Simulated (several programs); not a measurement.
What each method gives for WN2 (P-6m2)

WN2 (P-6m2) from a database of computed structures, relaxed with r2SCAN in the unnamed code, was computed with several methods. The symmetry is P-6m2 (No. 187, hexagonal); a = 2.910 Å, c = 3.893 Å in the conventional setting, 9.52 Å³ an atom. Around W lie 6 N at 2.09 Å and 6 W at 2.91 Å; around N lie 1 N at 1.42 Å and 3 W at 2.09 Å. No spin polarisation and no zero-point or thermal motion.

```
W N
1.0
     2.91002    0.00000    0.00000
    -1.45501    2.52015    0.00000
     0.00000    0.00000    3.89282
W N
1 2
Direct
  0.66667 0.33333 0.50000
  0.00000 0.00000 0.81805
  0.00000 0.00000 0.18195
```

Gaps and times are for a single point on this cell; volume and bulk modulus come from each method's own relaxation or energy curve at fixed shape, which is too stiff where a cell has free coordinates or axes. Times are rough, from shared hosts (Arm Neoverse V1; Arm Neoverse V2; Intel Xeon 6975P-C), and each method has its own mesh and cell size. A double dagger marks a value from a curve with shape and coordinates held. Gaps from k meshes are read at a limited set of points (mesh, symmetry points, PBE's band edges), so each method's own least gap may be somewhat smaller. Minimal bases can be far off for gaps. Times of the plane-wave ladder aren't listed, since it ran on unlike processors and cards. GLLB-SC's gap includes the derivative discontinuity. G0W0 is at finite bands, cutoff and mesh. d marks a direct gap, i an indirect one (no mark: not told apart), a dash a value that wasn't computed or didn't pass its checks.

```
                               method              kind  gap (eV)  own volume (Å³/atom)  bulk modulus (GPa)  atoms computed  processor time
                               PBEsol         semilocal         –                  9.42                   –               3               –
 light PBE (260 eV and a coarse mesh)  light plane-wave    1.04 i                     –                   –               3          0.91 s
                                  LDA         semilocal    1.16 i                  9.25                   –               3               –
                                  PBE         semilocal    1.12 i                  9.67                363‡               3               –
                               r2SCAN         semilocal    1.24 i                  9.52                389‡               3               –
                              PBE+SOC         semilocal    0.86 i                     –                   –               3               –
                       GLLB-SC (GPAW)   model potential      1.22                     –                   –               3               –
                       PBE/SZV (CP2K)       small basis    1.11 i                 9.86‡                346‡               3               –
                              LC-ωPBE            hybrid    5.19 i                     –                   –               3               –
                      PBE/DZVP (CP2K)       small basis    1.13 i                 9.59‡                364‡               3               –
               PBE/single zeta (GPAW)       small basis    1.37 i                     –                   –               3               –
                                 PBE0            hybrid    2.27 i                     –                   –               3               –
                                HSE06            hybrid    1.66 i                  9.38                   –               3               –
                              r2SCAN0            hybrid    2.32 i                     –                   –               3               –
   G0W0@LDA (140 eV screening cutoff)         many-body      1.46                     –                   –               3               –
                             DDH-PBE0            hybrid    1.45 i                     –                   –               3               –
G0W0@r2SCAN (140 eV screening cutoff)         many-body      1.46                     –                   –               3               –
                            HSE06+SOC            hybrid    1.35 i                     –                   –               3               –
 G0W0@HSE06 (140 eV screening cutoff)         many-body      1.64                     –                   –               3               –
   G0W0@PBE (220 eV screening cutoff)         many-body      1.40                     –                   –               3               –
```

Against HSE06 (1.66 eV) and with closed or daggered gaps left aside, the nearest gap at the points sampled is that of G0W0@HSE06 (140 eV screening cutoff) (-0.02 eV) and the farthest that of LC-ωPBE (+3.53 eV). HSE06 is only a yardstick of convenience, and nearness to it can be luck.

Volumes against r2SCAN's: PBEsol -1.1 %, LDA -2.8 %, PBE +1.6 %, HSE06 -1.4 %.

Only the rows marked +SOC include spin-orbit coupling.
